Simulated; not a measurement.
**Co$_{2}$Ge (P6_3/mmc), generalised stacking fault**

Computed with an electronic-structure code, DFT PBEsol, scalar-relativistic, plane waves, PAW. Cutoff 420 eV, Γ-centred 14×14×5 k-points, Gaussian smearing of 0.15 eV. No spin polarisation. A magnetic state may lie lower. Energies are free energies at this smearing, counted from the undisturbed cell; pressure is positive in compression.

The undisturbed cell (relaxed at this level; with this scan's settings it stands at 0.1 GPa; it needn't be the usual structure):

```
Co Ge
1.0
    -3.94742    0.00000    0.00000
    -1.97371   -3.41856    0.00000
     0.00000    0.00000    9.86302
Co Ge
8 4
Direct
  0.66667 0.66667 0.06250
  0.66667 0.66667 0.56250
  0.00000 0.00000 0.18750
  0.00000 0.00000 0.68750
  0.00000 0.00000 0.43750
  0.00000 0.00000 0.93750
  0.33333 0.33333 0.31250
  0.33333 0.33333 0.81250
  0.33333 0.33333 0.06250
  0.33333 0.33333 0.56250
  0.66667 0.66667 0.31250
  0.66667 0.66667 0.81250
```

The cut lies on the cell's a–b face, a (0 0 1) plane (indices in the standard cell, whose axes needn't be the Cartesian ones shown) of area 13.49 Å², between layers 1.23 Å apart. Vector c is tilted by f times 1·a + 1·b (length 6.837 Å) with the atoms' Cartesian places fixed: one unrelaxed fault a cell. The cell is metallic on the mesh throughout.

```
     f  γ (mJ/m²) shear traction, the slope of γ along the slip (GPa)
0.0000          0                                                  0.0
0.1667       5043                                                127.2
0.5000      10458                                                 58.9
0.8333       5785                                               -181.9
```

Cost: 4 runs of about 32 core-minutes in all, on Arm Neoverse V2 (shared hosts).